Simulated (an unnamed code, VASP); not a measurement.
## One calculation of CsI, two programs

INCAR

```
SYSTEM = CsI
  PREC = Accurate
  ENCUT = 600
  EDIFF = 1E-6
  ISMEAR = 0
  SIGMA = 0.02
  LREAL = .FALSE.
  LASPH = .TRUE.
  NELM = 100
  ALGO = Fast
  ISIF = 3
  LWAVE = .FALSE.
  LCHARG = .FALSE.
  IBRION = 2
  NSW = 100
  EDIFFG = -0.005
```

File KPOINTS:

```
Automatic mesh
0
G
  6 6 6
  0 0 0
```

File POSCAR:

```
CsI
1.0
    0.0000000000      3.7295471183      3.7295471183
    3.7295471183      0.0000000000      3.7295471183
    3.7295471183      3.7295471183      0.0000000000
Cs I
1 1
Direct
    0.0000000000      0.0000000000      0.0000000000
    0.5000000000      0.5000000000      0.5000000000
```

Input for the unnamed code:

```yaml
crystal:
  lattice:
    - [0.0, 3.7295471202, 3.7295471202]
    - [3.7295471202, 0.0, 3.7295471202]
    - [3.7295471202, 3.7295471202, 0.0]
  atoms:
    - { symbol: Cs, position: [0.0, 0.0, 0.0] }
    - { symbol: I, position: [0.5, 0.5, 0.5] }
basis:
  ecutwfc: 420
kpoints:
  mp_grid: { grid: [6, 6, 6] }
hamiltonian:
  xc: lda
scf:
  occupations: { method: gaussian, width: 0.02 }
output:
  forces: true
  stress: true
  eigenvalues: true
relax:
  adjacent_minimum: "off"
  f_tol: 0.005
  max_steps: 80
  cell: { stress_tol: 0.05 }
```

The cell comes from a database or a generator and needn't be the stable form of this composition.

Alike in both runs: task relaxation of cell and atoms; functional LDA; k mesh 6 × 6 × 6; occupations gaussian, width 0.02 eV; no spin polarisation.

|  | VASP | unnamed code |
| --- | --- | --- |
| version | VASP 6.6.1 | unnamed code |
| potentials or method | VASP PAW LDA potentials, release 64 (Cs_sv, I) | scalar-relativistic, plane waves, PAW |
| plane-wave cutoff (eV) | 600 | 420 |
| valence electrons in the cell | 16 | 26 |

```csv
,VASP,unnamed code,unnamed code less VASP
"gap on the k mesh at the Fermi level, each at its own relaxed structure (eV)",3.82,3.83,+0.007
relaxed volume (Å³/atom),52.09,51.88,-0.210
relaxed cell length with the largest relative difference (Å),5.281,5.274,-0.0071
```

The two sets of potentials don't hold the same shells in valence.

Caveats: spin-orbit coupling is left out, which moves the levels of the heavy elements. A k mesh can miss the band edges. A hybrid or GW would open this gap; LDA tends to underestimate it.
